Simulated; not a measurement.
CaSi2: the relaxed cell by functional

The starting cell is an entry of the Crystallography Open Database (1990):

```
Ca Si
1.0
     3.85000    0.00000    0.00000
    -1.92500    3.33420    0.00000
     0.00000    0.00000    5.20000
Ca Si
1 2
Direct
  0.00000 0.00000 0.00000
  0.33333 0.66667 0.40000
  0.66667 0.33333 0.60000
```

Atoms and cell were relaxed at zero pressure with plane-wave PAW DFT (one set of PAW datasets, made under PBE, for all functionals; 420 eV; 9×9×6 Γ-centred mesh, fermi-dirac occupations of width 0.100 eV; no spin polarisation, no spin-orbit coupling, no dispersion correction), keeping the symmetry (P-3m1, No. 164).

Question: Which functional gives the smallest cell, and how wide is the spread?

Answer: The relaxed conventional cells:

```json
{"functional": "LDA", "a (Å)": "3.849", "c (Å)": "4.701", "volume (Å³/atom)": "20.11", "formation energy (eV/atom)": "-0.445"}
{"functional": "PBEsol", "a (Å)": "3.878", "c (Å)": "4.786", "volume (Å³/atom)": "20.78", "formation energy (eV/atom)": "-0.412"}
{"functional": "PBE", "a (Å)": "3.900", "c (Å)": "4.901", "volume (Å³/atom)": "21.52", "formation energy (eV/atom)": "-0.367"}
{"functional": "the entry", "a (Å)": "3.850", "c (Å)": "5.200", "volume (Å³/atom)": "22.25", "formation energy (eV/atom)": "–"}
```

LDA gives the smallest volume and PBE the largest, 7.0 % more, the usual order, since LDA overbinds and PBE's gradient terms loosen the lattice. Against the entry's volume: LDA -9.6 %, PBEsol -6.6 %, PBE -3.3 %. No verdict is drawn from this: the entry lies outside the span from LDA to PBE, so the entry may be off as well as the functionals. The axis c stretches most from LDA to PBE (4.2 %), so it is the softest direction. The formation energies span 0.08 eV an atom, lowest under LDA.

Caveats: each relaxation keeps the start's symmetry, so a distorted cell may lie lower; computed cells are at 0 K with fixed nuclei, while the entry holds thermal expansion, often some tenths of a per cent in volume and more in soft crystals; the relaxed cell lies far from the entry, by an error of the functional or of the entry; formation energies are at zero smearing against the elements' usual phases under the same functional, gases as free molecules, uncorrected.

Cost: 4 timed runs behind this (inputs of 3 atoms) took 12 to 29 s of wall time each, on 2 threads of Intel Xeon Platinum 8259CL (Skylake/Cascade Lake). Launch command: `dft run input.yaml --threads 2 --pin off --max-ram 5632MiB --backend cpu --events-out ev --progress --plain --runs-dir out`. The hosts were shared, and the program was a development build.
